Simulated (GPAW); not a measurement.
# GaNi (Pm-3m) in GPAW: convergence with convergence criteria

Aim: find how far convergence criteria must go before the results for GaNi settle, at LDA. This setting moves, with any that are tied to it; all else stays.

All numbers are computed with GPAW 26.7.0; they aren't measurements. Logs are shortened: lines on timing, memory, paths and dates and some standing lists are left out, and cuts for length are marked. The log counts tension as positive stress, the text compression.

## (1) The crystal as given

The structure is cubic, space group Pm-3m (No. 221). The conventional cell has a = 2.886 Å, b = 2.886 Å, c = 2.886 Å, α = 90.00°, β = 90.00°, γ = 90.00°. Around Ga (site symmetry m-3m) lie 8 Ni at 2.50 Å. Around Ni (site symmetry m-3m) lie 8 Ga at 2.50 Å.

## (2) With convergence criteria density=0.001 energy=0.01 eigenstates=0.0001

Input file run.py:

```python
from ase import Atoms
from ase.dft.bandgap import bandgap
from ase.io import write
from ase.units import GPa
from gpaw import GPAW, PW

atoms = Atoms(['Ga', 'Ni'],
              cell=[[2.886, 0.0, 0.0],
                    [0.0, 2.886, 0.0],
                    [0.0, 0.0, 2.886]],
              scaled_positions=[[0.0, 0.0, 0.0],
                                [0.5, 0.5, 0.5]],
              pbc=True)
atoms.set_initial_magnetic_moments([0.0, 1.0])

calc = GPAW(mode=PW(600),
            xc='LDA',
            kpts={'size': (9, 9, 9), 'gamma': True},
            occupations={'name': 'fermi-dirac', 'width': 0.05},
            nbands=20,
            convergence={'density': 0.001, 'energy': 0.01, 'eigenstates': 0.0001},
            maxiter=100,
            txt='gpaw.txt')
atoms.calc = calc
energy = atoms.get_potential_energy()
forces = atoms.get_forces()
stress = atoms.get_stress()
calc.write('gs.gpw')
write('result.traj', atoms)
print(f'Energy: {energy:.6f} eV')
print('Forces (eV/A):')
print(forces.round(4))
print('Stress (GPa):', (stress / GPa).round(3))
print('Moments:', calc.get_magnetic_moments().round(3))
print('Fermi level:', round(calc.get_fermi_level(), 4), 'eV')
print(f'Gap: {bandgap(calc)[0]:.4f} eV, direct: {bandgap(calc, direct=True)[0]:.4f} eV')
```

Potentials or basis: the program's PAW data sets (release 1.2.1) made for this functional, pw.

Launch:

```bash
$ OMP_NUM_THREADS=1 python run.py
```

Wall time 24 s (1 thread of Arm Neoverse V1, shared host); peak memory 0.15 GiB.

What came out:

- Free energy: -12.8490 eV
- Pressure: -6.2 GPa
- Band gap on the k mesh: none (metal or under the smearing width)
- Net moment: 0.00 μB per cell

## (3) With convergence criteria default

run.py: that of step 2 with these lines changed.

```diff
@@ -20,3 +20,2 @@
             nbands=20,
-            convergence={'density': 0.001, 'energy': 0.01, 'eigenstates': 0.0001},
             maxiter=100,
```

Potentials or basis: the program's PAW data sets (release 1.2.1) made for this functional, pw.

Launch:

```bash
$ OMP_NUM_THREADS=1 python run.py
```

Run time: 28 s. Hardware: 1 thread of Arm Neoverse V1, shared host; peak memory 0.15 GiB.

The run converged. Its results:

* Free energy: -12.8490 eV
* Pressure: -6.1 GPa
* Band gap on the k mesh: none (metal or under the smearing width)
* Net moment: 0.00 μB per cell

## (4) With convergence criteria density=1e-05 energy=1e-05

run.py: that of step 3 with these lines changed.

```diff
@@ -20,2 +20,3 @@
             nbands=20,
+            convergence={'density': 1e-05, 'energy': 1e-05},
             maxiter=100,
```

Launch:

```bash
$ OMP_NUM_THREADS=1 python run.py
```

Run time: 30 s. Hardware: 1 thread of Arm Neoverse V1, shared host; peak memory 0.15 GiB.

Results (log left out):

| Property | Result |
| --- | --- |
| Free energy | -12.8490 eV |
| Pressure | -6.1 GPa |
| Band gap on the k mesh | none (metal or under the smearing width) |
| Net moment | 0.00 μB per cell |

## (5) With convergence criteria density=1e-05 forces=0.0001

run.py: that of step 4 with these lines changed.

```diff
@@ -20,3 +20,3 @@
             nbands=20,
-            convergence={'density': 1e-05, 'energy': 1e-05},
+            convergence={'density': 1e-05, 'forces': 0.0001},
             maxiter=100,
```

Launch:

```bash
$ OMP_NUM_THREADS=1 python run.py
```

It took 31 s on 1 thread of Arm Neoverse V1, shared host; peak memory 0.15 GiB.

It converged, with:

* Free energy: -12.8490 eV
* Pressure: -6.1 GPa
* Band gap on the k mesh: none (metal or under the smearing width)
* Net moment: 0.00 μB per cell

## (6) With convergence criteria density=1e-06 energy=1e-06 eigenstates=1e-10

run.py: that of step 5 with these lines changed.

```diff
@@ -20,3 +20,3 @@
             nbands=20,
-            convergence={'density': 1e-05, 'forces': 0.0001},
+            convergence={'density': 1e-06, 'energy': 1e-06, 'eigenstates': 1e-10},
             maxiter=100,
```

Potentials or basis: the program's PAW data sets (release 1.2.1) made for this functional, pw.

Launch:

```bash
$ OMP_NUM_THREADS=1 python run.py
```

gpaw.txt:

```text
__  _  _
 | _ |_)|_||  |
 |__||  | ||/\| - 26.7.0

Input parameters:
  mode=PW(ecut=600.0),
  convergence={'density': 1e-06, 'energy': 1e-06, 'eigenstates': 1e-10},
  kpts=MonkhorstPack(size=(9, 9, 9), gamma=True),
  maxiter=100,
  nbands=20,
  occupations=Occupations(name='fermi-dirac', width=0.05),
  xc=XC(name='LDA')

Diagonalizing LCAO Hamiltonian
Converting LCAO to pw mode
   .------.
  /|      |
 * |      |
 | | Ni   |
 | .------.
 |/      /
 Ga-----*

Atoms  # Å, Bohr magnetons
|   | symbol |        x |        y |        z |    initial magnetic moments |
|---|--------|----------|----------|----------|-----------------------------|
| 0 |     Ga | 0.000000 | 0.000000 | 0.000000 | ( 0.0000,  0.0000,  0.0000) |
| 1 |     Ni | 1.443000 | 1.443000 | 1.443000 | ( 0.0000,  0.0000,  1.0000) |

Unit cell  # Å
| periodic |        x |        y |        z |  lengths |    angles |
|----------|----------|----------|----------|----------|-----------|
|      yes | 2.886000 | 0.000000 | 0.000000 | 2.886000 | 90.000000 |
|      yes | 0.000000 | 2.886000 | 0.000000 | 2.886000 | 90.000000 |
|      yes | 0.000000 | 0.000000 | 2.886000 | 2.886000 | 90.000000 |

Number of symmetries: 48
Symmetry operations  # r_c * U_cc + t_c -> r_c
|    | kind |            matrix            |
|----|------|------------------------------|
|  0 |  E   |  1, 0, 0,  0, 1, 0,  0, 0, 1 |
|  1 |  σ   |  1, 0, 0,  0, 1, 0,  0, 0,-1 |
|  2 |  σ   |  1, 0, 0,  0, 0, 1,  0, 1, 0 |
|  3 |  C4  |  1, 0, 0,  0, 0, 1,  0,-1, 0 |
|  4 |  C4  |  1, 0, 0,  0, 0,-1,  0, 1, 0 |
|  5 |  σ   |  1, 0, 0,  0, 0,-1,  0,-1, 0 |
|  6 |  σ   |  1, 0, 0,  0,-1, 0,  0, 0, 1 |
|  7 |  C2  |  1, 0, 0,  0,-1, 0,  0, 0,-1 |
|  8 |  σ   |  0, 1, 0,  1, 0, 0,  0, 0, 1 |
|  9 |  C2  |  0, 1, 0,  1, 0, 0,  0, 0,-1 |
| 10 |  C3  |  0, 1, 0,  0, 0, 1,  1, 0, 0 |
| 11 |  S6  |  0, 1, 0,  0, 0, 1, -1, 0, 0 |
| 12 |  S6  |  0, 1, 0,  0, 0,-1,  1, 0, 0 |
| 13 |  C3  |  0, 1, 0,  0, 0,-1, -1, 0, 0 |
| 14 |  C4  |  0, 1, 0, -1, 0, 0,  0, 0, 1 |
| 15 |  S4  |  0, 1, 0, -1, 0, 0,  0, 0,-1 |
| 16 |  C3  |  0, 0, 1,  1, 0, 0,  0, 1, 0 |
| 17 |  S6  |  0, 0, 1,  1, 0, 0,  0,-1, 0 |
| 18 |  σ   |  0, 0, 1,  0, 1, 0,  1, 0, 0 |
| 19 |  C4  |  0, 0, 1,  0, 1, 0, -1, 0, 0 |
| 20 |  C2  |  0, 0, 1,  0,-1, 0,  1, 0, 0 |
| 21 |  S4  |  0, 0, 1,  0,-1, 0, -1, 0, 0 |
| 22 |  S6  |  0, 0, 1, -1, 0, 0,  0, 1, 0 |
| 23 |  C3  |  0, 0, 1, -1, 0, 0,  0,-1, 0 |
| 24 |  S6  |  0, 0,-1,  1, 0, 0,  0, 1, 0 |
| 25 |  C3  |  0, 0,-1,  1, 0, 0,  0,-1, 0 |
| 26 |  C4  |  0, 0,-1,  0, 1, 0,  1, 0, 0 |
| 27 |  σ   |  0, 0,-1,  0, 1, 0, -1, 0, 0 |
| 28 |  S4  |  0, 0,-1,  0,-1, 0,  1, 0, 0 |
| 29 |  C2  |  0, 0,-1,  0,-1, 0, -1, 0, 0 |
| 30 |  C3  |  0, 0,-1, -1, 0, 0,  0, 1, 0 |
| 31 |  S6  |  0, 0,-1, -1, 0, 0,  0,-1, 0 |
| 32 |  C4  |  0,-1, 0,  1, 0, 0,  0, 0, 1 |
| 33 |  S4  |  0,-1, 0,  1, 0, 0,  0, 0,-1 |
| 34 |  S6  |  0,-1, 0,  0, 0, 1,  1, 0, 0 |
| 35 |  C3  |  0,-1, 0,  0, 0, 1, -1, 0, 0 |
| 36 |  C3  |  0,-1, 0,  0, 0,-1,  1, 0, 0 |
| 37 |  S6  |  0,-1, 0,  0, 0,-1, -1, 0, 0 |
| 38 |  σ   |  0,-1, 0, -1, 0, 0,  0, 0, 1 |
| 39 |  C2  |  0,-1, 0, -1, 0, 0,  0, 0,-1 |
| 40 |  σ   | -1, 0, 0,  0, 1, 0,  0, 0, 1 |
| 41 |  C2  | -1, 0, 0,  0, 1, 0,  0, 0,-1 |
| 42 |  C2  | -1, 0, 0,  0, 0, 1,  0, 1, 0 |
| 43 |  S4  | -1, 0, 0,  0, 0, 1,  0,-1, 0 |
[... 76 lines left out ...]
  Ni:
    name:    Nickel
    Z:       28.0
    valence: 16
    core:    12
    charge:  0.0  # [|e|]
    compensation charges:
      type: gauss
      rc: 0.36  # [Å]
      lmax: 2
    cutoffs:
      filter: 2.14  # [Å]
      core: 1.98  # [Å]
    projectors
    | kind |    occ | energy [eV] | rcut [Å] |
    |------|--------|-------------|----------|
    |   4s |  2.000 |      -5.858 |    1.164 |
    |   3p |  6.000 |     -71.266 |    1.207 |
    |   4p |  0.000 |      -1.338 |    1.207 |
    |   3d |  8.000 |      -9.141 |    1.138 |
    |    s |        |      21.353 |    1.164 |
    |    d |        |      18.071 |    1.138 |

    Using partial waves for Ni as LCAO basis

Reference energy: -94108.651973  # eV

eigensolver:
  PPCG
  Converge bands: occupied
  niter=2

density mixing:
  MSR1-Mixer
  Pratt-step length: 0.05
  Maximum mixing coefficient: 0.75
  Old densities: 10
  SVD Regularization: 0.005
  Good broyden scale: 1.0
  Trust region scale: 1.0
  Backstep threshold: 4.0
  History deletion threshold: 6.0
  Fourier metric: weight=20.0, sigma=0.015

occupation numbers:
  Fermi-Dirac:
    width: 0.0500  # eV

poisson solver:
  ecut: 4800.0  # eV

xc functional:
  name: None

convergence criteria:
- Maximum integral of absolute [dens]ity change: 1e-06 electrons / valence electron
- Maximum [total energy] change in last 3 cyles: 1e-06 eV / valence electron
- Maximum integral of absolute [eigenst]ate change: 1e-10 eV^2 / valence electron
maximum number of iterations: 100

SCF iterations
|iter     | |      energy | eigst |  dens |  magmom |
|---------|-|-------------|-------|-------|---------|
|iter:   1| |  -13.418298 | +0.18 |       |  +1.0015|
|iter:   2| |  -13.065392 | -2.23 | -0.95 |  +0.9613|
|iter:   3| |  -12.774191 | -2.26 | -1.06 |  +0.7499|
|iter:   4| |  -12.814124 | -3.32 | -1.37 |  +0.5552|
|iter:   5| |  -12.837119 | -2.79 | -1.49 |  +0.2412|
|iter:   6| |  -12.844263 | -3.95 | -1.93 |  +0.0204|
|iter:   7| |  -12.844211 | -4.77 | -2.33 |  -0.0095|
|iter:   8| |  -12.844125 | -4.98 | -2.65 |  -0.0032|
|iter:   9| |  -12.844123 | -7.55 | -3.69 |  -0.0004|
|iter:  10| |  -12.844121c| -8.25 | -4.18 |  -0.0000|
|iter:  11| |  -12.844121c| -9.94 | -4.95 |  -0.0001|
|iter:  12| |  -12.844121c|-10.74c| -5.37 |  -0.0000|
|iter:  13| |  -12.844121c|-10.31c| -6.25c|  -0.0000|

Converged in 13 steps
Energy contributions relative to reference atoms: (reference = -94108.651973)

Energy contributions:
  Kinetic:          25.857471
  Coulomb:         -19.258200
  Zero:              0.082569
  External:          0.000000
  Xc:              -19.521066
  Entropy:          -0.009788
  Spinorbit:         0.000000
  ----------------------------
  Free energy:     -12.849015
  Extrapolated:    -12.844121

dipole moment: (-7.375615, -7.375615, -7.375615)  # |e|*Ang

Total magnetic moment: (0.000000, 0.000000, -0.000001)

Local magnetic moments
|        x |        y |         z |
|----------|----------|-----------|
| 0.000000 | 0.000000 | -0.000000 |  # Ga   0
| 0.000000 | 0.000000 | -0.000000 |  # Ni   1

Fermi level: 9.202
Eigenvalues  # (at kpt = [0.000, 0.000, 0.000])
| band index |      eig [eV] | occ [0-1] |      eig [eV] | occ [0-1] |
|------------|---------------|-----------|---------------|-----------|
|          0 |       -54.054 |     1.000 |       -54.054 |     1.000 |
|          1 |       -54.054 |     1.000 |       -54.054 |     1.000 |
|          2 |       -54.054 |     1.000 |       -54.054 |     1.000 |
|          3 |        -3.048 |     1.000 |        -3.048 |     1.000 |
|          4 |         6.225 |     1.000 |         6.225 |     1.000 |
|          5 |         6.225 |     1.000 |         6.225 |     1.000 |
[... 9 lines left out ...]
|         15 |        31.055 |     0.000 |        31.055 |     0.000 |
|         16 |        31.055 |     0.000 |        31.055 |     0.000 |
|        ... |               |           |               |           |
|         19 |        32.647 |     0.000 |        32.647 |     0.000 |

No gap
No difference between direct/indirect transitions

Forces  # eV/Ang
|        x |       y |       z |
|----------|---------|---------|
| -0.00000 | 0.00000 | 0.00000 |  # Ga   0
|  0.00000 | 0.00000 | 0.00000 |  # Ni   1

Stress tensor  # eV/Ang^3
|        x |        y |        z |
|----------|----------|----------|
| 0.038263 | 0.000000 | 0.000000 |
| 0.000000 | 0.038263 | 0.000000 |
| 0.000000 | 0.000000 | 0.038263 |

# Writing to gs.gpw (mode='')
```

stdout:

```text
Energy: -12.844121 eV
Forces (eV/A):
[[-0.  0.  0.]
 [ 0.  0.  0.]]
Stress (GPa): [6.13 6.13 6.13 0.   0.   0.  ]
Moments: [-0. -0.]
Fermi level: 9.2015 eV
Gap: 0.0000 eV, direct: 0.0000 eV
```

It took 34 s on 1 thread of Arm Neoverse V1, shared host; peak memory 0.15 GiB.

Results:

| Quantity | Value |
| --- | --- |
| Free energy | -12.8490 eV |
| Pressure | -6.1 GPa |
| Band gap on the k mesh | none (metal or under the smearing width) |
| Net moment | 0.00 μB per cell |

## (7) The series at a glance

```csv
convergence criteria,"energy less the tightest run, at zero smearing (meV/atom)",SCF cycles,CPU time (s),peak memory (GiB)
density=0.001 energy=0.01 eigenstates=0.0001,0.00,9,24,0.15
default,0.00,10,28,0.15
density=1e-05 energy=1e-05,0.00,12,30,0.15
density=1e-05 forces=0.0001,0.00,13,31,0.15
density=1e-06 energy=1e-06 eigenstates=1e-10,0.00,13,34,0.15
```

Against the tightest run, the energy stays within 1 meV/atom from density=0.001 energy=0.01 eigenstates=0.0001 on. The tightest run that finished is the yardstick and may itself not be fully converged.

Caveats: the stock nickel data set gives pressures a few GPa off other programs.
